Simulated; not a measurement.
**MgO: checking an input**

MgO is taken as an experimental structure (space group Fm-3m), 2 atoms in the cell. Source: COD entry 9006474; the sample's temperature and pressure aren't taken into account, and it need not be the stable phase.

These are results of DFT, PBE, PAW, plane waves, scalar-relativistic (development build ahead of 0.2.0), not measurements.

```yaml
crystal:
  lattice:
    - [0.0, 2.1782, 2.1782]
    - [2.1782, 0.0, 2.1782]
    - [2.1782, 2.1782, 0.0]
  atoms:
    - { symbol: Mg, position: [0.0, 0.0, 0.0] }
    - { symbol: O, position: [0.5, 0.5, 0.5] }
hamiltonian:
  xc: pbe
  pseudopotentials: { kind: paw }
basis:
  ecutwfc: 420
kpoints:
  mp_grid: { grid: [8, 8, 8] }
scf:
  occupations: { method: fermi, width: 0.1 }
  lower_state_search: "off"
output:
  forces: true
  stress: true
```

Gaps of semilocal functionals run low against measured ones.

Command:
```sh
dft run input.yaml --threads 2 --pin off --max-ram 5120MiB --backend cpu --events-out ev --progress --plain --runs-dir out
```

Machine: 2 threads of Arm Neoverse N1, on a shared host.

Task: Does the program run this input?

Result: No, it refuses it: YAML parse error: error: line 17 column 26: unknown occupation method `fermi` (expected fermi_dirac | gaussian | methfessel_paxton | cold | fixed | tetrahedron | tetrahedron_uncorrected | explicit) [...]

Task: What has to change?

Result: The fault: unknown smearing fermi. The method is named fermi_dirac. Without it the same cell converges in 6 iterations, with a gap of 3.82 eV on the k-mesh.
